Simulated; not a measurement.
## Run on GdTl (Pm-3m) — spin–orbit coupling, moments along [001]

Level of theory: DFT, PBE, all-electron LAPW, Dirac equation with spin-orbit coupling.

Command: `dft run input.yaml --threads 4 --pin off --max-ram 8192MiB --backend cpu --events-out ev --progress --plain --runs-dir out`

The folder start holds the state saved by an earlier run of the same cell, from which the iterations begin.

```yaml
crystal:
  lattice:
    - [3.81356485, 0.0, 0.0]
    - [0.0, 3.81356485, 0.0]
    - [0.0, 0.0, 3.81356485]
  atoms:
    - { symbol: Gd, position: [0.0, 0.0, 0.0], spin: 7.1, spin_axis: [0.0, 0.0, 1.0] }
    - { symbol: Tl, position: [0.5, 0.5, 0.5] }
magnetization:
  noncollinear: true
  spin_orbit: true
kpoints:
  mp_grid: { grid: [6, 6, 6] }
scf:
  occupations: { method: fermi_dirac, width: 0.1 }
  convergence: { dr2_threshold: 1.0e-08 }
  max_iter: 60
hamiltonian:
  xc: pbe
  pseudopotentials: { kind: all_electron, lapw: { basis_error: 0.00025 } }
output:
  eigenvalues: false
  hubbard: { sites: [{ species: Gd, l: f }] }
checkpoint:
  write: state
  compress: false
  write_every: 100000
  read: start
```

Log:

```
Warning: checkpoint.read: spin treatment differs: saved collinear, current noncollinear; the saved charge density seeds this run and the saved magnetisation is carried along the axis that this deck's starting moments share; the saved density holds an absolute magnetisation of 7.6e0 μB; saved orbitals and DFT+U occupations are not carried
settings of this run that can trade accuracy for cost: output.eigenvalues: false. Do not mix this run's numbers with those of runs without the same settings; the input reference describes each key
Gd: projections on atomic orbitals take those of the free atom 1s2 2s2 2p6 3s2 3p6 3d10 4s2 4p6 4d10 4f7 5s2 5p6 5d1 6s2, of charge +0.00 (hamiltonian.pseudopotentials.projection_atoms)
Tl: projections on atomic orbitals take those of the free atom 1s2 2s2 2p6 3s2 3p6 3d10 4s2 4p6 4d10 4f14 5s2 5p6 5d10 6s2 6p1, of charge +0.00 (hamiltonian.pseudopotentials.projection_atoms)
LAPW: plane waves up to 7.518 Å⁻¹, error target 2.5e-4 eV per atom; Dirac's equation on spinors; Gd in spheres of 1.672 Å, 34 of its electrons in bands; Tl in spheres of 1.631 Å, 35 of its electrons in bands (how accurate: hamiltonian.pseudopotentials.lapw.basis_error, Limitations)
Engine: dft
Pseudopotentials: kind: all_electron
Pseudopotential: Gd, LAPW, valence charge 34, lapw/all_electron/dirac/gaussian/Gd, Dirac's equation, gaussian nucleus
Pseudopotential: Tl, LAPW, valence charge 35, lapw/all_electron/dirac/gaussian/Tl, Dirac's equation, gaussian nucleus
Functional definition: PBE
  parameter kappa = 0.804
  parameter beta = 0.06672455060314922
  exchange = pbe_x(kappa = kappa, mu = beta*pi^2/3)
  correlation = pbe_c(beta = beta)
Crystal: 2 atoms, lattice volume = 55.462 Å³
Basis set: ecut = 215.34004576570328 eV, 389 PW (Γ), exchange–correlation at level 2
Bands: 84, of which v1, the nominal top of the filled ones, is band 69 counted from 1 (68 counted from 0)
Symmetry: 8 space group operations + 8 with time reversal
Magnetic group: BNS 123.345 (UNI 1005), of the structure as read, at distance tolerance 3.8e-5 Å
k-points: 40 of 216 (time reversal used)
Non-local potential: Gd, projectors of the file, none
Non-local potential: Tl, projectors of the file, none
Initial density: read from a saved state, or passed on in memory by an earlier SCF of this step, an earlier step, the calling program or the single point that the run made first
Starting moments: Σ|m| = 7.1 μB on 1 of 2 sites; this step starts from the density that it was given
Initial wavefunctions: plane waves of lowest kinetic energy (no species holds an atomic orbital)
Functional: x = pbe(κ = 0.804, μ = 0.2195149727645171), c = pbe(β = 0.06672455060314922)
iter 1 solved again at ethr=6.91e-6 eV; its pass at ethr=1.00e-1 eV (dr2=4.77e-3 eV) is discarded
SCF iter   1: F=—  HF=-858886.334910 eV  |F-HF|=—  |Δ(HF+E_count)|=         —  Δρ=2.42e-3  dr2=4.78e-3  dr2_m=7.47e-4  ethr=6.91e-6  |M|=7.16e0 ∫|m|=7.21e0 μB  β_m=0.30  ⟨swp⟩=3.6  Hψ=22268  notcnv=0
the basis was enlarged: its passes take 2.2 MiB over the memory plan, 4 of 4 planned eigensolver slots
preconditioner: auto → Kerker (q_TF=auto, 2.829 Å⁻¹)  [metal: Δε(μ)=0.015 eV  Ē_g=11.836 eV  σ=0.100 eV  W_gap=0.04  n_scr=18 (ndim 8)  ℏωp=26.9 eV  f_vac=0.000  D(μ)=2.32/eV (n_scr^D=18)]
spin=Noncollinear: Kerker preconditioning applied to the charge; magnetization (m_x, m_y, m_z) channels mix plain (no charge-response kernel on spin).
[...]
the basis was enlarged: its passes take 6.2 MiB over the memory plan, 4 of 4 planned eigensolver slots
[...]
SCF iter  20: F=—  HF=-858885.013247 eV  |F-HF|=—  |Δ(HF+E_count)|=   4.17e-8  Δρ=1.19e-5  dr2=1.52e-7  dr2_m=4.93e-9  ethr=1.86e-11 (applied; sched 1.00e-12)  |M|=7.18e0 ∫|m|=7.23e0 μB  β_m=0.66  ⟨swp⟩=3.7  Hψ=11987  notcnv=0
SCF iter  21: F=—  HF=-858885.013246 eV  |F-HF|=—  |Δ(HF+E_count)|=   7.63e-8  Δρ=6.14e-6  dr2=4.34e-8  dr2_m=4.80e-9  ethr=1.80e-11 (applied; sched 1.00e-12)  |M|=7.18e0 ∫|m|=7.23e0 μB  β_m=0.83  ⟨swp⟩=3.2  Hψ=11674  notcnv=0
SCF iter  22: F=—  HF=-858885.013246 eV  |F-HF|=—  |Δ(HF+E_count)|=  8.15e-10  Δρ=2.60e-6  dr2=8.74e-9  dr2_m=8.54e-10  ethr=1.72e-11 (applied; sched 1.00e-12)  |M|=7.18e0 ∫|m|=7.23e0 μB  β_m=0.91  ⟨swp⟩=3.0  Hψ=11056  notcnv=0
SCF iter  23: F=-858885.013246 eV  HF=-858885.013246 eV  |F-HF|=1.40e-9  |Δ(HF+E_count)|=   5.70e-9  Δρ=9.16e-7  dr2=9.17e-10  dr2_m=2.90e-12  ethr=1.61e-11 (applied; sched 1.00e-12)  |M|=7.18e0 ∫|m|=7.23e0 μB  ⟨swp⟩=2.0  Hψ=10459  notcnv=0
SCF 1 converged in 23 iterations: F = -858885.013246 eV  dr2 = 9.17e-10
WARN: this state was not checked for a lower one beside it: the run's test of it (scf.lower_state_search) could not run behind this SCF: none is made under non-collinear spin (noncollinear)
SCF converged after 23 iterations
Magnetization: |M| = 7.1759 μB,  M = (+0.0000, +0.0000, +7.1759) μB
Absolute magnetization: 7.2264 μB (∫|m|)
  site 0: m = (+0.0000, +0.0000, +7.0614) μB, |m| = 7.0614 μB  (R = 1.67 Å)
  site 1: m = (+0.0000, +0.0000, -0.0101) μB, |m| = 0.0101 μB  (R = 1.63 Å)
Free energy (F): -858885.013246 eV
Harris-Foulkes:  -858885.013246 eV  (|F-HF|=1.40e-9)
Internal energy: -858884.930713 eV  (E = F + TS)
E sigma→0 (E₀):  -858884.971980 eV
Entropy (-TS):   -0.082533 eV (-41.267 meV/atom)
Fermi energy:    16.942691 eV
--- Per-component energies (eV) ---
  E_band       = -4458.651117
  E_kinetic    = 973665.099922
  E_xc         = -17209.229906
  E_electrostatic = -1815340.800729  (all electrons and nuclei)
  E_smearing   = -0.082533  (= −TS)
  E_closure    = 0.000000  (closes the sum)
  E_atoms      = -858867.549880  (free atoms, spherical and without spin; not in F)
  Σ components = -858885.013246   (vs F -858885.013246, Δ=0.00e0)
  Basis errors (estimates in eV, not in F): energy 6.3e-5 per atom: plane waves 5.2e-5 (2.7e-5 summed), levels above the bands 7.6e-18, relativity 4.8e-8, radial functions 1.1e-5, core shells 3.1e-8; eigenvalues (radial functions only) 4.0e-7; not estimated: angular momenta, meshes, grids; target (lapw.basis_error) 2.5e-4; muffin-tin radii Gd 1.672 Å, Tl 1.631 Å
--- Occupation matrices: 1 shell (Löwdin-built; ε = 2.00e-2, provisional) ---
  Gd0 f_4F: site group Oh (m-3m)
  Gd0 f_4F spinor Tr n = 7.1837  λ = 0.009 0.013 0.014 0.020 0.027 0.051 0.059 0.998 0.998 0.999 0.999 1.000 1.000 1.000  [5× z3 0.20 (T1u 0.51) G3/2u(0.63) | 2× xyz 0.38 (T2u 0.38) E5/2u(0.59) | 7× x(x2-3y2) 0.14 (T1u 0.43) G3/2u(0.58)]
  Tr n, λ and their labels are of the run-group-symmetrised matrices; stabiliser: 16 of 96 elements of G0×{1,Θ} (closed), max defect 3.7e-15 at τ = 4.2e-3
settings of this run that can trade accuracy for cost: output.eigenvalues: false. Do not mix this run's numbers with those of runs without the same settings; the input reference describes each key
```

Site moments (μB): Gd1 (0.00, 0.00, 7.06); Tl2 (0.00, 0.00, -0.01). Cell moment 7.18 μB.

Without U a semilocal functional puts the f levels too near the Fermi level, which can change moments and the order of magnetic states; site and cell moments are spin moments. In at least one run the program's final test of stability wasn't made or came to no verdict. With open f shells a run can end in a state that isn't the lowest. These are results for the start and cell typed. The real compound can order otherwise, in a larger cell, or not at all, since semilocal functionals at zero temperature often overstate magnetism.

It took 110 s on 4 threads of AMD EPYC 7B13 (Zen 3), with other jobs on the host, peak memory 1.3 GiB.
